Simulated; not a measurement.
The cell is the one relaxed in the Materials Project (mp-11259), not relaxed further here; entries there can be hypothetical.

An input for TiAu: DFT, PBEsol, all-electron LAPW, Dirac equation with spin-orbit coupling.

```yaml
crystal:
  lattice:
    - [3.278944, 0.0, 0.0]
    - [0.0, 3.278944, 0.0]
    - [0.0, 0.0, 3.278944]
  atoms:
    - { symbol: Ti, position: [0.5, 0.5, 0.5], spin: 1.0 }
    - { symbol: Au, position: [0.0, 0.0, 0.0] }
magnetization:
  noncollinear: true
  spin_orbit: true
kpoints:
  mp_grid: { grid: [10, 10, 10] }
  band_path:
    path:
      - [0.0, 0.0, 0.0]
      - [0.0, 0.5, 0.0]
      - [0.5, 0.5, 0.0]
      - [0.0, 0.0, 0.0]
      - [0.5, 0.5, 0.5]
      - [0.0, 0.5, 0.0]
      - [0.5, 0.5, 0.5]
      - [0.5, 0.5, 0.0]
    npoints: 5
scf:
  occupations: { method: fermi_dirac, width: 0.03 }
hamiltonian:
  xc: pbesol
  pseudopotentials: { kind: all_electron, lapw: { basis_error: 0.0005 } }
output:
  forces: true
  stress: true
  eigenvalues: true
```

Set-up and iterations as logged by the program (the results part is left out, to be predicted):

```
LAPW: plane waves up to 8.268 Å⁻¹, error target 5.0e-4 eV per atom; Dirac's equation on spinors; Ti in spheres of 1.383 Å, 12 of its electrons in bands; Au in spheres of 1.456 Å, 43 of its electrons in bands
Engine: dft
Pseudopotentials: kind: all_electron
Pseudopotential: Ti, LAPW, valence charge 12, Dirac's equation, gaussian nucleus
Pseudopotential: Au, LAPW, valence charge 43, Dirac's equation, gaussian nucleus
Functional definition: PBEsol
  exchange = pbesol_x
  correlation = pbesol_c
Crystal: 2 atoms, lattice volume = 35.253 Å³
Basis set: ecut = 260.45456076588863 eV, 341 PW (Γ), exchange–correlation at level 2
Bands: 66, of which v1, the nominal top of the filled ones, is band 55 counted from 1 (54 counted from 0)
Symmetry: 8 space group operations + 8 with time reversal
Magnetic group: BNS 123.345 (UNI 1005), of the structure as read, at distance tolerance 3.3e-5 Å
k-points: 126 of 1000 (time reversal used)
Non-local potential: Ti, projectors of the file, none
Non-local potential: Au, projectors of the file, none
Initial density: superposition of atomic densities (chi_scale 0.1, normalization cell, long waves kept (reshape's long-wave potential 0.00 eV rms))
Starting moments: Σ|m| = 1 μB on 1 of 2 sites
Initial wavefunctions: plane waves of lowest kinetic energy (no species holds an atomic orbital)
Functional: x = pbesol(κ = 0.804, μ = 0.12345679012345678), c = pbesol(β = 0.046)
iter 1 solved again at ethr=2.38e-3 eV; its pass at ethr=1.00e-1 eV (dr2=1.31e0 eV) is discarded
SCF iter   1: F=—  HF=-541279.450743 eV  |F-HF|=—  |Δ(HF+E_count)|=         —  Δρ=4.95e-2  dr2=1.31e0  dr2_m=3.10e-3  ethr=2.38e-3  β_m=0.30  ⟨swp⟩=2.0  Hψ=53681  notcnv=0
SCF iter   2: F=—  HF=-541278.277796 eV  |F-HF|=—  |Δ(HF+E_count)|=    1.17e0  Δρ=2.08e-2  dr2=2.04e-1  dr2_m=1.40e-2  ethr=2.38e-3  β_m=0.30  ⟨swp⟩=2.0  Hψ=24953  notcnv=0
SCF iter   3: F=—  HF=-541278.088370 eV  |F-HF|=—  |Δ(HF+E_count)|=   1.89e-1  Δρ=9.93e-3  dr2=2.85e-2  dr2_m=3.26e-3  ethr=3.71e-4  β_m=0.30  ⟨swp⟩=2.1  Hψ=26221  notcnv=0
SCF iter   4: F=—  HF=-541278.069596 eV  |F-HF|=—  |Δ(HF+E_count)|=         —  Δρ=5.85e-3  dr2=1.26e-2  dr2_m=1.25e-3  ethr=5.19e-5  β_m=1.00  ⟨swp⟩=2.0  Hψ=25977  notcnv=0
the basis was enlarged: its passes take 7.8 MiB over the memory plan, 1 of 1 planned eigensolver slots
SCF iter   5: F=—  HF=-541278.075355 eV  |F-HF|=—  |Δ(HF+E_count)|=   5.76e-3  Δρ=3.50e-3  dr2=5.32e-3  dr2_m=3.04e-4  ethr=2.30e-5  β_m=0.30  ⟨swp⟩=2.7  Hψ=25792  notcnv=0
SCF iter   6: F=—  HF=-541278.078436 eV  |F-HF|=—  |Δ(HF+E_count)|=   3.08e-3  Δρ=3.33e-3  dr2=7.72e-3  dr2_m=7.18e-5  ethr=9.68e-6  β_m=1.00  ⟨swp⟩=2.4  Hψ=25740  notcnv=0
iter 7 solved again at ethr=9.37e-7 eV; its pass at ethr=9.68e-6 eV (dr2=5.15e-4 eV) is discarded
SCF iter   7: F=—  HF=-541278.075763 eV  |F-HF|=—  |Δ(HF+E_count)|=   2.67e-3  Δρ=1.08e-3  dr2=5.15e-4  dr2_m=2.36e-5  ethr=9.37e-7  β_m=0.30  ⟨swp⟩=2.0  Hψ=40999  notcnv=0
SCF iter   8: F=—  HF=-541278.075883 eV  |F-HF|=—  |Δ(HF+E_count)|=   1.20e-4  Δρ=4.95e-4  dr2=1.22e-4  dr2_m=1.33e-5  ethr=9.36e-7  β_m=0.30  ⟨swp⟩=2.0  Hψ=24927  notcnv=0
SCF iter   9: F=—  HF=-541278.075926 eV  |F-HF|=—  |Δ(HF+E_count)|=   4.30e-5  Δρ=3.30e-4  dr2=3.75e-5  dr2_m=9.34e-6  ethr=2.21e-7  β_m=0.30  ⟨swp⟩=2.0  Hψ=24927  notcnv=0
Mixer restart at iter 9: flushing history
spin-set hold released at iteration 9 (site moments contracting): the magnetisation degrees of freedom join the quasi-Newton model from the next iteration; the mixer history was flushed
SCF iter  10: F=—  HF=-541278.075971 eV  |F-HF|=—  |Δ(HF+E_count)|=   4.54e-5  Δρ=2.77e-4  dr2=1.32e-5  dr2_m=6.57e-6  ethr=6.81e-8  β_m=0.57  ⟨swp⟩=2.0  Hψ=24926  notcnv=0
SCF iter  11: F=—  HF=-541278.076068 eV  |F-HF|=—  |Δ(HF+E_count)|=   9.66e-5  Δρ=2.55e-4  dr2=4.21e-5  dr2_m=5.38e-6  ethr=2.40e-8  β_m=0.30  ⟨swp⟩=3.0  Hψ=26372  notcnv=0  recentre
SCF iter  12: F=—  HF=-541278.076050 eV  |F-HF|=—  |Δ(HF+E_count)|=   1.76e-5  Δρ=2.18e-4  dr2=8.15e-6  dr2_m=3.97e-6  ethr=2.40e-8  β_m=0.22  ⟨swp⟩=2.0  Hψ=24922  notcnv=0
SCF iter  13: F=—  HF=-541278.076077 eV  |F-HF|=—  |Δ(HF+E_count)|=   2.69e-5  Δρ=2.02e-4  dr2=6.94e-6  dr2_m=3.38e-6  ethr=1.48e-8  β_m=0.24  ⟨swp⟩=2.9  Hψ=25239  notcnv=0
SCF iter  14: F=—  HF=-541278.076110 eV  |F-HF|=—  |Δ(HF+E_count)|=   3.33e-5  Δρ=1.79e-4  dr2=3.19e-6  dr2_m=2.65e-6  ethr=1.26e-8  β_m=0.19  ⟨swp⟩=3.0  Hψ=25755  notcnv=0
SCF iter  15: F=—  HF=-541278.076146 eV  |F-HF|=—  |Δ(HF+E_count)|=   3.52e-5  Δρ=1.30e-4  dr2=6.98e-7  dr2_m=1.39e-6  ethr=5.80e-9  β_m=0.78  ⟨swp⟩=3.0  Hψ=27132  notcnv=0
SCF iter  16: F=—  HF=-541278.076185 eV  |F-HF|=—  |Δ(HF+E_count)|=   3.96e-5  Δρ=4.72e-5  dr2=4.50e-7  dr2_m=1.80e-7  ethr=1.27e-9  β_m=0.89  ⟨swp⟩=3.9  Hψ=28367  notcnv=0
SCF iter  17: F=—  HF=-541278.076186 eV  |F-HF|=—  |Δ(HF+E_count)|=   1.07e-6  Δρ=2.66e-5  dr2=5.56e-7  dr2_m=2.81e-8  ethr=8.18e-10  β_m=0.88  ⟨swp⟩=3.0  Hψ=26682  notcnv=0
SCF iter  18: F=—  HF=-541278.076187 eV  |F-HF|=—  |Δ(HF+E_count)|=   5.57e-7  Δρ=1.55e-5  dr2=1.95e-7  dr2_m=1.58e-9  ethr=8.18e-10  β_m=0.89  ⟨swp⟩=3.0  Hψ=26203  notcnv=0
SCF iter  19: F=—  HF=-541278.076187 eV  |F-HF|=—  |Δ(HF+E_count)|=   1.87e-8  Δρ=5.72e-6  dr2=2.59e-8  dr2_m=4.42e-10  ethr=3.55e-10  β_m=0.76  ⟨swp⟩=2.9  Hψ=25135  notcnv=0
SCF iter  20: F=-541278.076187 eV  HF=-541278.076187 eV  |F-HF|=4.66e-10  |Δ(HF+E_count)|=   1.75e-9  Δρ=1.96e-6  dr2=2.79e-9  dr2_m=1.38e-10  ethr=4.71e-11  ⟨swp⟩=2.9  Hψ=25116  notcnv=0
```

Q: What pressure will this run report?

A: -7.61 GPa (positive in compression).

Q: What moment will the cell end with?

A: 0.92 μB.

Q: Is there a band gap?

A: none: bands cross the Fermi level, a metal.

The run behind this (2 atoms in its input) took 16 min (wall time) on one thread (processor not recorded). The program was a development build.
